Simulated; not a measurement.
## YN under changes of volume

One of the cells (18.567 Å³/atom); the others are scaled copies at fixed shape and fractional positions:

```xyz
2
Lattice="0.0000 2.6480 2.6480 2.6480 0.0000 2.6480 2.6480 2.6480 0.0000" Properties=species:S:1:pos:R:3 pbc="T T T"
Y     0.0000    0.0000    0.0000
N     1.3240    1.3240    1.3240
```

The cell comes from a database or a generator and needn't be the stable form of this composition.

| Quantity | Value |
| --- | --- |
| Program | unnamed code |
| Functional | PBEsol |
| Potentials or basis | built-in PAW |
| Cutoff | 420 eV (not typed: the program's choice for these potentials) |
| k mesh | 9 × 9 × 9 |
| Occupations | fermi-dirac, width 0.05 eV |
| Spin | no spin polarisation |

```tsv
volume (Å³/atom)	energy over the lowest point (meV/atom)	pressure (GPa)	gap on the mesh (eV)
17.453	?	?	?
17.825	0.00	0.1	2.10
18.196	2.56	-2.3	2.05
18.567	10.31	-4.4	2.00
18.939	22.77	-6.3	1.95
19.310	39.57	-8.1	1.90
19.681	60.19	-9.7	1.85
```

Problem. What does the run at 17.453 Å³/atom give?

Solution. Energy over the lowest point 3.26 meV/atom; pressure 2.7 GPa; gap on the mesh 2.15 eV.

Worked out: A Birch-Murnaghan fit of order 3 (a polynomial in V^(-2/3)) to the other rows has its minimum at 17.84 Å³/atom with B0 = V·E''(V) = 118 GPa and B' = 3.6. It gives 3.17 meV/atom at 17.453 Å³/atom, against the run's 3.26, and -dE/dV = 2.7 GPa, against 2.7. A straight line through the other rows of the gap, of slope -2.52 eV per unit of ln V, extrapolates to 2.15 eV, against the run's 2.15.

Energies are extrapolated to zero smearing.

Caveats: odd divisions of the mesh miss points on the zone boundary, where band edges often lie, so the gap on the mesh can be too wide; the PAW data sets come from PBE, with cores solved anew for the run's functional, which leaves a small shift of forces and pressure.

A mesh can miss the band edges. Spin-orbit coupling on Y is left out.

Time and hardware: 7 timed runs behind this (PBEsol single point; inputs of 2 atoms) needed 1 to 1.4 s of wall time each (median 1.1 s), on 2 threads of Arm Neoverse V1. Launch command: `dft run input.yaml --threads 2 --pin off --max-ram 5632MiB --backend cpu --events-out ev --progress --plain --runs-dir out`. The hosts were shared, and the program was a development build.
